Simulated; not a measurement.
## TiSe₂O₆: what a change does to the field gradients

Base: a structure deposited in the COD, ions relaxed with PBE at fixed cell.

```xyz
18
Lattice="4.7410 0.0000 0.0000 0.0000 8.2554 0.0000 -2.3733 0.0000 6.3240" Properties=species:S:1:pos:R:3 pbc="T T T"
Ti    2.3705    0.0000    0.0000
Ti    1.1839    4.1277    3.1620
Se   -0.1602    1.1330    2.0758
Se    3.7146    5.2607    1.0862
Se    2.5280    7.1224    4.2482
Se   -1.3469    2.9947    5.2378
O     2.2517    4.4997    1.5305
O     1.3027    0.3720    1.6315
O     0.1160    3.7557    4.7935
O     1.0650    7.8834    4.6925
O    -0.1702    5.4172    2.5716
O     3.7245    1.2895    0.5904
O     2.5379    2.8382    3.7524
O    -1.3568    6.9659    5.7336
O     0.3356    2.7856    2.1074
O     3.2188    6.9133    1.0547
O     2.0321    5.4698    4.2167
O    -0.8510    1.3421    5.2694
```

Sites (sets of like atoms) are named by element and the number of their first atom in this list.

The numbers come from a DFT calculation (PBE, plane waves and PAW, scalar-relativistic, 420 eV cutoff, Γ-centred 5×3×4 k-points, Fermi–Dirac smearing 0.02 eV).

Gradients in 10²¹ V/m²:

```json
{"site": "Ti1", "atoms": "1", "V_zz base": "2.62", "η base": "0.61", "V_zz variant": "2.78", "η variant": "0.19"}
{"site": "Ti2", "atoms": "2", "V_zz base": "2.62", "η base": "0.61", "V_zz variant": "-2.60", "η variant": "0.91"}
{"site": "Se3", "atoms": "3, 5", "V_zz base": "-32.8", "η base": "0.09", "V_zz variant": "-32.8", "η variant": "0.09"}
{"site": "Se4", "atoms": "4, 6", "V_zz base": "-32.8", "η base": "0.09", "V_zz variant": "-32.9", "η variant": "0.10"}
{"site": "O7", "atoms": "7, 9", "V_zz base": "13.43", "η base": "0.13", "V_zz variant": "13.29", "η variant": "0.13"}
{"site": "O8", "atoms": "8, 10", "V_zz base": "13.43", "η base": "0.13", "V_zz variant": "13.57", "η variant": "0.13"}
{"site": "O11", "atoms": "11, 13", "V_zz base": "13.25", "η base": "0.14", "V_zz variant": "13.23", "η variant": "0.15"}
{"site": "O12", "atoms": "12, 14", "V_zz base": "13.25", "η base": "0.14", "V_zz variant": "13.27", "η variant": "0.13"}
{"site": "O15", "atoms": "15, 17", "V_zz base": "13.18", "η base": "0.11", "V_zz variant": "13.08", "η variant": "0.10"}
{"site": "O16", "atoms": "16, 18", "V_zz base": "13.18", "η base": "0.11", "V_zz variant": "13.28", "η variant": "0.12"}
```

(1) Which change was made?
A. atom 5 (Se) moved by 0.05 Å along (0.050, 0.000, 0.000) Å
B. volume scaled by 1.03, ions at fixed fractional positions
C. volume scaled by 0.99, ions at fixed fractional positions
D. xy engineering shear strain of -1 %, ions at fixed fractional positions

## Answers

(1) D. It leaves 10 symmetry-distinct sites where the base has 5, which no other option does. The largest change of V_zz along a kept axis is on Ti1, from 2.62 to 2.78. In per cent, |V_zz| changes by +6 on Ti, 0 on Se, -1 to +1 on O (all sites that start above 0.5, bar those whose gradient vanishes or changes sign or whose main axis turns by over 40°). Where |V_zz| stays above 0.1 and the axes keep their order, η moves most on Ti1, from 0.61 to 0.19. On Ti2 the largest principal value lies along another axis in the second run, so the two V_zz can't be compared directly.

For the base: At this cell the principal stresses reach 5 GPa in size with PBE, which can matter for small gradients.

Time and hardware: 5 timed runs behind this (inputs of 18 atoms) took 41 s to 2.6 min of wall time each (median 66 s), on one thread of Arm Neoverse V2. Launch command: `dft run input.yaml --threads 1 --pin off --max-ram 3072MiB --backend cpu --events-out ev --progress --plain --runs-dir out`. The hosts were shared, so the times are rough. The program was a development build.
